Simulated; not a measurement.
Runs of the program on CrBr2. It takes space group C2/m (No. 12, monoclinic). Conventional cell: a = 7.489 Å, b = 3.662 Å, c = 6.507 Å, α = 90.00°, β = 96.41°, γ = 90.00°. Br (site symmetry m) is surrounded by 2 Cr at 2.55 Å. Around Cr (site symmetry 2/m) lie 4 Br at 2.55 Å. The cell is a database's computed one.

| level | U | hubbard projectors | double counting | gap on the mesh (eV) | pressure (GPa) | moment (μB) | largest force (eV/Å) |
| --- | --- | --- | --- | --- | --- | --- | --- |
| r2SCAN+U | Cr d U = 2 eV | ortho-atomic (the default) | fll (the default) | 1.86 | 0.1 | 4.00 | (a) |
| r2SCAN | - | - | - | 1.07 | -0.7 | 4.00 | 0.10 |
| r2SCAN+U | Cr d U = 4 eV | ortho-atomic (the default) | fll (the default) | 2.44 | 0.9 | 4.00 | 0.24 |
| r2SCAN+U | Cr d U = 3 eV | ortho-atomic (the default) | fll (the default) | 2.17 | 0.5 | 4.00 | (b) |
| r2SCAN+U | Cr d U = 6 eV | ortho-atomic (the default) | fll (the default) | 2.92 | 1.7 | 4.00 | 0.39 |

Alike in all rows: task projected density of states; potentials or basis built-in PAW; spin collinear, ferromagnetic start; cell as given; k mesh 8 × 8 × 4; cutoff (eV) 500; smearing fermi-dirac 0.05 eV.

Q: Fill in the values left out.

A: (a) 0.09; (b) 0.16.

Caveats: the magnetic or orbital state may not be the lowest; the PAW data sets come from PBE, with cores solved anew for the run's functional, which leaves a small shift of forces and pressure; the density of states is complete only up to the lowest level of the last band computed.

A k mesh can miss the band edges, and the runs leave out spin-orbit coupling on Br.

Runs at the PBE level aren't shown here.

Cost: 5 timed runs behind this (inputs of 3 atoms) needed 1.7 to 4.7 min of wall time each (median 1.9 min), on 2 threads of Arm Neoverse N1. Launch command: `dft run input.yaml --threads 2 --pin off --max-ram 5632MiB --backend cpu --events-out ev --progress --plain --runs-dir out`. The hosts were shared, so the times are rough. The program was a development build.
